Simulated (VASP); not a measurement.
BaAlSi:

```xyz
6
Lattice="-4.5882 0.1792 -0.1878 -0.2278 -0.0780 -5.1684 0.3103 -7.0570 -0.1113" Properties=species:S:1:pos:R:3 pbc="T T T"
Ba   -2.3441   -3.5142   -5.3070
Ba   -0.2284   -0.0797   -5.1646
Al   -0.0167   -2.3866   -2.6200
Al   -2.1658   -5.8213   -2.7746
Si   -2.3540   -1.1214   -2.7032
Si    0.0914   -4.7625   -2.6642
```

The cell comes from a database or a generator and needn't be the stable form of this composition.

The cell isn't the ideal one: cell sheared at random, sigma 0.06, atoms nudged by 0.01 Å.

```yaml
Program: VASP 6.6.1
Task: relaxation of cell and atoms
Functional: LDA
Potentials_or_basis: VASP PAW LDA potentials, release 64 (Ba_sv, Al, Si)
Cutoff: 600 eV
k_mesh: 6 × 5 × 4
Occupations: methfessel-paxton, width 0.2 eV
Spin: no spin polarisation
```

At the start: pressure -1.6 GPa; volume 27.79 Å³/atom.

Q: Where does the relaxation end?

A: Over 16 steps the energy falls by 117.6 meV/atom and the volume is 26.36 Å³/atom (-5.1 %); space group P-6m2 (No. 187, to 0.05 Å).

Step by step:
| step | energy change (eV) | largest force (eV/Å) | pressure (GPa) | volume (Å³) |
| --- | --- | --- | --- | --- |
| 1 | 0.0000 | 0.7417 | -1.62 | 166.71 |
| 2 | -0.6135 | 0.4670 | -0.20 | 159.46 |
| 3 | -0.6294 | 0.6273 | 0.25 | 158.22 |
| 4 | -0.6968 | 0.2148 | -0.07 | 158.59 |
| 5 | -0.7013 | 0.1093 | -0.14 | 158.69 |
| 6 | -0.7047 | 0.0487 | 0.03 | 158.11 |
| 7 | -0.7047 | 0.0487 | 0.02 | 158.14 |
| 8 | -0.7052 | 0.0388 | -0.01 | 158.19 |
| 9 | -0.7053 | 0.0318 | -0.03 | 158.23 |
| 10 | -0.7055 | 0.0193 | 0.01 | 158.10 |
| 11 | -0.7055 | 0.0241 | 0.03 | 158.06 |
| 12 | -0.7056 | 0.0090 | 0.00 | 158.14 |
| 13 | -0.7056 | 0.0069 | -0.01 | 158.18 |
| 14 | -0.7056 | 0.0057 | 0.01 | 158.13 |
| 15 | -0.7056 | 0.0052 | 0.00 | 158.14 |
| 16 | -0.7056 | 0.0032 | 0.00 | 158.15 |

Final structure:
```
CELL_PARAMETERS angstrom
-4.25759 -0.00015 0.00069
-0.00078 -0.00237 -5.03814
0.00005 -7.37289 0.00354
ATOMIC_POSITIONS crystal
Ba 0.49990 0.00000 0.50007
Ba 0.00012 0.00007 0.00004
Al 0.99975 0.49971 0.33324
Al 0.50026 0.50003 0.83325
Si 0.49976 0.50015 0.16670
Si 0.00021 0.50003 0.66670
```

Cost: the LDA cell relaxation behind this (6 atoms in its input) needed 13 min (wall time) on one MPI rank of Intel Xeon 6975P-C (Granite Rapids). Command: `mpirun -np 1 vasp_std > vasp.out`. The host was shared, so the time is rough.
